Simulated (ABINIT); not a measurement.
# NdTe (Fm-3m) in ABINIT: notebook

One crystal, NdTe, is run at these levels: PBEsol+U; tasks: relaxation of cell and atoms, single point.

All numbers are computed with ABINIT 10.8.3 (patched build); they aren't measurements. Logs are shortened: lines on timing, memory, paths and dates and some standing lists are left out, and cuts for length are marked. The log counts tension as positive stress, the text compression.

## (1) The crystal as given

Symmetry: Fm-3m, No. 225, cubic system. The conventional cell has a = 6.262 Å, b = 6.262 Å, c = 6.262 Å, α = 90.00°, β = 90.00°, γ = 90.00°. Nd (site symmetry m-3m) is surrounded by 6 Te at 3.13 Å. Te (site symmetry m-3m) has 6 Nd at 3.13 Å as nearest neighbours.

## (2) Relaxation of cell and atoms, PBEsol+U, collinear spin, ferromagnetic start

Input file run.abi:

```
# Pseudopotentials
pp_dirpath "./"
pseudos "Nd.GGA_PBE-JTH.xml, Te.GGA_PBE-JTH.xml"

# Structure
acell 3*1.0 Angstrom
rprim
     0.0000000000     3.1310000000     3.1310000000
     3.1310000000     0.0000000000     3.1310000000
     3.1310000000     3.1310000000     0.0000000000
ntypat 2
znucl 60 52
natom 2
typat 1 2
chkprim 0
chksymtnons 0
tolsym 1.0e-6
xred
            0.0            0.0            0.0
            1/2            1/2            1/2

# Plane-wave basis
ecut 544.227725 eV
pawecutdg 40.0
pawxcdev 0
ecutsm 0.5

# k points
kptopt 1
ngkpt 5 5 5
nshiftk 1
shiftk 0.0 0.0 0.0

# Exchange and correlation
ixc -116133

# Bands and occupations
nband 18
occopt 3
tsmear 0.00183747

# Spin
nsppol 2
spinat
     0.0000000000     0.0000000000     3.0000000000
     0.0000000000     0.0000000000     0.0000000000

# DFT+U
usepawu 1
lpawu 3 -1
upawu 4.0 0.0 eV
jpawu 0.0 0.0 eV

# SCF cycle
nstep 80
tolvrs 1.0e-10

# Output
iomode 3
prteig 0
prtebands 0
prtwf 0
prtden 0

# Relaxation
ionmov 2
optcell 2
ntime 50
tolmxf 2.0e-5
dilatmx 1.08
```

Potentials or basis: JTH PAW PBE v2.0.

The run is started by

```
$ abinit run.abi > log 2>&1
```

run.abo:

```text
.Version 10.8.3 of ABINIT
 Symmetries : space group Fm -3 m (#225); Bravais cF (face-center cubic)
================================================================================
 Values of the parameters that define the memory need of the present run
     intxc =       0    ionmov =       2      iscf =      17    lmnmax =      32
     lnmax =       8     mgfft =      40  mpssoang =       4    mqgrid =    3001
     natom =       2  nloc_mem =       2    nspden =       2   nspinor =       1
    nsppol =       2      nsym =      48    n1xccc =       1    ntypat =       2
    occopt =       3   xclevel =       2
       mpw =        2251          nfft =       64000          nkpt =          10
 PAW method is used; the additional fine FFT grid is defined by:
   mgfftf=        54    nfftf =    157464
================================================================================
================================================================================

--------------------------------------------------------------------------------
------------- Echo of variables that govern the present computation ------------
--------------------------------------------------------------------------------
 -outvars: echo values of preprocessed input variables --------
            acell      1.8897261259E+00  1.8897261259E+00  1.8897261259E+00 Bohr
              amu      1.44240000E+02  1.27600000E+02
          chkprim           0
      chksymtnons           0
          dilatmx      1.08000000E+00
             ecut      2.00000000E+01 Hartree
           ecutsm      5.00000000E-01 Hartree
           ionmov           2
              ixc     -116133
         kptrlatt        5    0    0      0    5    0      0    0    5
          kptrlen      4.18376167E+01
            lpawu           3      -1
            natom           2
            nband          18
            ngfft          40      40      40
          ngfftdg          54      54      54
             nkpt          10
           nspden           2
           nsppol           2
            nstep          80
             nsym          48
            ntime          50
           ntypat           2
           occopt           3
          optcell           2
        pawecutdg      4.00000000E+01 Hartree
         pawxcdev           0
           prtden           0
        prtebands           0
           prteig           0
            prtwf           0
            rprim      0.0000000000E+00  3.1310000000E+00  3.1310000000E+00
                       3.1310000000E+00  0.0000000000E+00  3.1310000000E+00
                       3.1310000000E+00  3.1310000000E+00  0.0000000000E+00
          spgroup         225
           spinat      0.0000000000E+00  0.0000000000E+00  3.0000000000E+00
                       0.0000000000E+00  0.0000000000E+00  0.0000000000E+00
           tolmxf      2.00000000E-05
           tolsym      1.00000000E-06
           tolvrs      1.00000000E-10
           tsmear      1.83747000E-03 Hartree
            typat      1  2
            upawu      1.46997289E-01  0.00000000E+00 Hartree
          usepawu           1
           useylm           1
           xangst      0.0000000000E+00  0.0000000000E+00  0.0000000000E+00
                       3.1310000000E+00  3.1310000000E+00  3.1310000000E+00
            xcart      0.0000000000E+00  0.0000000000E+00  0.0000000000E+00
                       5.9167325002E+00  5.9167325002E+00  5.9167325002E+00
             xred      0.0000000000E+00  0.0000000000E+00  0.0000000000E+00
                       5.0000000000E-01  5.0000000000E-01  5.0000000000E-01
            znucl       60.00000   52.00000

================================================================================

 chkinp: Checking input parameters for consistency.

================================================================================
== DATASET  1 ==================================================================

--- !DatasetInfo
iteration_state: {dtset: 1, }
dimensions: {natom: 2, nkpt: 10, mband: 18, nsppol: 2, nspinor: 1, nspden: 2, mpw: 2251, }
cutoff_energies: {ecut:  20.0, pawecutdg:  40.0, }
electrons: {nelect:   2.00000000E+01, charge:   0.00000000E+00, occopt:   3.00000000E+00, tsmear:   1.83747000E-03, }
meta: {optdriver: 0, ionmov: 2, optcell: 2, iscf: 17, paral_kgb: 0, }
...

 Real(R)+Recip(G) space primitive vectors, cartesian coordinates (Bohr,Bohr^-1):
[... 30 lines left out ...]
 Radius for shape functions =  2.10488624
 Compensation charge density is not taken into account in XC energy/potential

   3.50286456E+03                                ecore*ucvol(ha*bohr**3)
--------------------------------------------------------------------------------

 ******************************************
 DFT+U Method used: FLL
 ******************************************

================================================================================

=== [ionmov= 2] Broyden-Fletcher-Goldfarb-Shanno method (forces)
================================================================================

--- Iteration: ( 1/50) Internal Cycle: (1/1)
--------------------------------------------------------------------------------

---SELF-CONSISTENT-FIELD CONVERGENCE--------------------------------------------
[... 736 lines left out ...]
 Difference of energy with previous step (new-old):
           Absolute (Ha)=-5.53678E-06
           Relative     =-8.36802E-08

 At Broyd/MD step   5, gradients are converged :
  max grad (force/stress) = 1.9747E-05 < tolmxf= 2.0000E-05 ha/bohr (free atoms)

================================================================================

 ----iterations are completed or convergence reached----

 Mean square residual over all n,k,spin=   91.970E-11; max=  14.439E-08
 reduced coordinates (array xred) for    2 atoms
       0.000000000000      0.000000000000      0.000000000000
       0.500000000000      0.500000000000      0.500000000000
 rms dE/dt=  0.0000E+00; max dE/dt=  0.0000E+00; dE/dt below (all hartree)
    1       0.000000000000      0.000000000000      0.000000000000
    2       0.000000000000      0.000000000000      0.000000000000

 cartesian coordinates (angstrom) at end:
    1      0.00000000000000     0.00000000000000     0.00000000000000
    2      3.22026249305043     3.22026249305043     3.22026249305043

 cartesian forces (hartree/bohr) at end:
    1     -0.00000000000000    -0.00000000000000    -0.00000000000000
    2     -0.00000000000000    -0.00000000000000    -0.00000000000000
 frms,max,avg= 0.0000000E+00 0.0000000E+00   0.000E+00  0.000E+00  0.000E+00 h/b

 cartesian forces (eV/Angstrom) at end:
    1     -0.00000000000000    -0.00000000000000    -0.00000000000000
    2     -0.00000000000000    -0.00000000000000    -0.00000000000000
 frms,max,avg= 0.0000000E+00 0.0000000E+00   0.000E+00  0.000E+00  0.000E+00 e/A
 length scales=  8.606075245364  8.606075245364  8.606075245364 bohr
              =  4.554138892073  4.554138892073  4.554138892073 angstroms
 Fermi (or HOMO) energy (hartree) =  -0.03524   Average Vxc (hartree)=  -0.35164
 Magnetization (Bohr magneton)=  3.90096340E+00
 Total spin up =  1.19504817E+01   Total spin down =  8.04951830E+00
 Eigenvalues (hartree) for nkpt=  10  k points, SPIN UP:
 kpt#   1, nband= 18, wtk=  0.00800, kpt=  0.0000  0.0000  0.0000 (reduced coord)
  -1.39419   -0.71049   -0.71049   -0.71049   -0.47827   -0.11224   -0.11224   -0.11224
  -0.07120   -0.02103   -0.02103   -0.02103   -0.01679   -0.01679   -0.01679    0.00879
   0.00879    0.01725
      occupation numbers for kpt#   1
   1.00000    1.00000    1.00000    1.00000    1.00000    1.00000    1.00000    1.00000
   1.00000    0.00044    0.00044    0.00044    0.00004    0.00004    0.00004    0.00000
   0.00000    0.00000
 prteigrs : prtvol=0 or 1, do not print more k-points.

 Eigenvalues (hartree) for nkpt=  10  k points, SPIN DOWN:
 kpt#   1, nband= 18, wtk=  0.00800, kpt=  0.0000  0.0000  0.0000 (reduced coord)
  -1.33317   -0.66302   -0.66302   -0.66302   -0.47713   -0.09869   -0.09869   -0.09869
   0.00105    0.00105    0.00105    0.02865    0.02865    0.03201    0.13225    0.15964
   0.15964    0.15964
      occupation numbers for kpt#   1
   1.00000    1.00000    1.00000    1.00000    1.00000    1.00000    1.00000    1.00000
   0.00000    0.00000    0.00000    0.00000    0.00000    0.00000    0.00000    0.00000
   0.00000    0.00000
 prteigrs : prtvol=0 or 1, do not print more k-points.

--- !EnergyTerms
iteration_state     : {dtset: 1, itime: 5, icycle: 1, }
comment             : Components of total free energy in Hartree
kinetic             :  1.35102404373224E+01
hartree             :  1.48411989092749E+01
xc                  : -9.90811102120492E+00
Ewald energy        : -5.12193209846697E+01
psp_core            :  7.77182344573306E+00
local_psp           : -3.78814908836202E+01
PAW spherical_terms : -3.27958802031336E+00
internal            : -6.61652481174778E+01
'-kT*entropy'       : -7.06869006052683E-04
total_energy        : -6.61659549864838E+01
total_energy_eV     : -1.80046735747140E+03
...

--- !EnergyTermsDC
iteration_state     : {dtset: 1, itime: 5, icycle: 1, }
comment             : '"Double-counting" decomposition of free energy'
band_energy         : -8.92481185870950E+00
Ewald energy        : -5.12193209846697E+01
psp_core            :  7.77182344573306E+00
xc_dc               : -1.40695807083592E+01
PAW spherical_terms :  2.76641658553278E-01
internal            : -6.61652484474520E+01
'-kT*entropy'       : -7.06869006052683E-04
total_energy_dc     : -6.61659553164581E+01
total_energy_dc_eV  : -1.80046736645046E+03
...

--- !EnergyTermsWithPAWCore
iteration_state     : {dtset: 1, itime: 5, icycle: 1, }
comment             : 'Components of total free energy, including PAW core contributions'
Total energy        : -1.64125233744598E+04
Total energy DC     : -1.64125233747897E+04
Total energy (eV)   : -4.46607512813616E+05
Total energy DC (eV): -4.46607512822595E+05
...

 Cartesian components of stress tensor (hartree/bohr^3)
  sigma(1 1)=  1.97468817E-07  sigma(3 2)=  0.00000000E+00
  sigma(2 2)=  1.97468817E-07  sigma(3 1)=  0.00000000E+00
  sigma(3 3)=  1.97468817E-07  sigma(2 1)=  0.00000000E+00

-Cartesian components of stress tensor (GPa)         [Pressure= -5.8097E-03 GPa]
- sigma(1 1)=  5.80973318E-03  sigma(3 2)=  0.00000000E+00
- sigma(2 2)=  5.80973318E-03  sigma(3 1)=  0.00000000E+00
- sigma(3 3)=  5.80973318E-03  sigma(2 1)=  0.00000000E+00

== END DATASET(S) ==============================================================
================================================================================

 -outvars: echo values of variables after computation  --------
            acell      8.6060752454E+00  8.6060752454E+00  8.6060752454E+00 Bohr
           etotal     -6.6165955316E+01
            fcart     -0.0000000000E+00 -0.0000000000E+00 -0.0000000000E+00
                      -0.0000000000E+00 -0.0000000000E+00 -0.0000000000E+00
            rprim      0.0000000000E+00  7.0710678119E-01  7.0710678119E-01
                       7.0710678119E-01  0.0000000000E+00  7.0710678119E-01
                       7.0710678119E-01  7.0710678119E-01  0.0000000000E+00
           strten      1.9746881697E-07  1.9746881699E-07  1.9746881699E-07
                       0.0000000000E+00  0.0000000000E+00  0.0000000000E+00
           xangst      0.0000000000E+00  0.0000000000E+00  0.0000000000E+00
                       3.2202624931E+00  3.2202624931E+00  3.2202624931E+00
             xred      0.0000000000E+00  0.0000000000E+00  0.0000000000E+00
                       5.0000000000E-01  5.0000000000E-01  5.0000000000E-01
 Calculation completed.
```

It took 8.6 min on 1 thread of Arm Neoverse V1, shared host; peak memory 0.22 GiB.

Results:

| Property | Result |
| --- | --- |
| Free energy | -1800.4674 eV |
| Relaxed volume | 33.39 Å³/atom |
| Relaxed cell | a = 4.554 Å, b = 4.554 Å, c = 4.554 Å, α = 60.00°, β = 60.00°, γ = 60.00° |
| Space group after relaxing (to 0.05 Å) | Fm-3m (No. 225) |
| Energy gained by relaxing | 58.1 meV/atom |
| Ionic steps | 5 |
| Pressure after relaxing | 0.0 GPa |
| Band gap on the k mesh | none (metal or under the smearing width) |
| Net moment | 3.90 μB per cell |
| Site moments | Nd +3.63; Te -0.05 μB |

Step by step:
```tsv
step	energy change (eV)	largest force (eV/Å)	pressure (GPa)	volume (Å³)
1	0.0000	0.0000	3.52	61.39
2	-0.0133	0.0000	2.92	62.05
3	-0.1132	0.0000	0.81	65.57
4	-0.1161	0.0000	-0.17	67.06
5	-0.1163	0.0000	-0.01	66.79
```

Final structure:
```cif
data_structure
_symmetry_space_group_name_H-M 'P 1'
_symmetry_Int_Tables_number 1
_cell_length_a 4.5541
_cell_length_b 4.5541
_cell_length_c 4.5541
_cell_angle_alpha 60.000
_cell_angle_beta 60.000
_cell_angle_gamma 60.000
_cell_volume 66.79
loop_
_atom_site_label
_atom_site_type_symbol
_atom_site_fract_x
_atom_site_fract_y
_atom_site_fract_z
_atom_site_occupancy
Nd1 Nd 0.00000 0.00000 0.00000 1
Te1 Te 0.50000 0.50000 0.50000 1
```

Caveat: the magnetic or orbital state may not be the lowest; the PAW data sets were made with another functional, which shifts forces and pressure a little; spin-orbit coupling is left out, which moves the levels of the heavy elements. The state reached can hang on the start; a lower one may exist.

(Part 1 of 2 ends here.)
